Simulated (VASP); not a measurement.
The system is ScGa3.

```
Ga Sc
1.0
     4.09500    0.00000    0.00000
     0.00000    4.09500    0.00000
     0.00000    0.00000    4.09500
Ga Sc
3 1
Cartesian
  2.0475 2.0475 0.0000
  2.0475 0.0000 2.0475
  0.0000 2.0475 2.0475
  0.0000 0.0000 0.0000
```

- Program: VASP 6.6.1
- Task: relaxation of cell and atoms
- Functional: PW91
- Potentials or basis: VASP PAW PBE potentials, release 64 (Ga_d, Sc_sv)
- Cutoff: 600 eV
- k mesh: 7 × 7 × 7
- Occupations: fermi-dirac, width 0.05 eV
- Spin: no spin polarisation

At the start: pressure 1.6 GPa; volume 17.17 Å³/atom.

Q: Where does the relaxation end?

A: Over 3 steps the energy falls by 2.0 meV/atom and the volume is 17.57 Å³/atom (+2.4 %); space group Pm-3m (No. 221, to 0.05 Å).

The path:
```csv
step,energy change (eV),largest force (eV/Å),pressure (GPa),volume (Å³)
1,0.0000,0.0000,1.65,68.67
2,-0.0081,0.0000,-0.14,70.44
3,-0.0081,0.0000,-0.01,70.29
```

Final structure:
```cif
data_structure
_symmetry_space_group_name_H-M 'P 1'
_symmetry_Int_Tables_number 1
_cell_length_a 4.1270
_cell_length_b 4.1270
_cell_length_c 4.1270
_cell_angle_alpha 90.000
_cell_angle_beta 90.000
_cell_angle_gamma 90.000
_cell_volume 70.29
loop_
_atom_site_label
_atom_site_type_symbol
_atom_site_fract_x
_atom_site_fract_y
_atom_site_fract_z
_atom_site_occupancy
Ga1 Ga 0.50000 0.50000 0.00000 1
Ga2 Ga 0.50000 0.00000 0.50000 1
Ga3 Ga 0.00000 0.50000 0.50000 1
Sc1 Sc 0.00000 0.00000 0.00000 1
```

Caveat: the PAW data sets were made with another functional, which shifts forces and pressure a little.

Run time: the PW91 cell relaxation behind this (4 atoms in its input) took 95 s of wall time on one MPI rank of Intel Xeon Platinum 8259CL (Skylake/Cascade Lake). Launch command: `mpirun -np 1 vasp_std > vasp.out`. The host was shared with other jobs, which can slow a run.
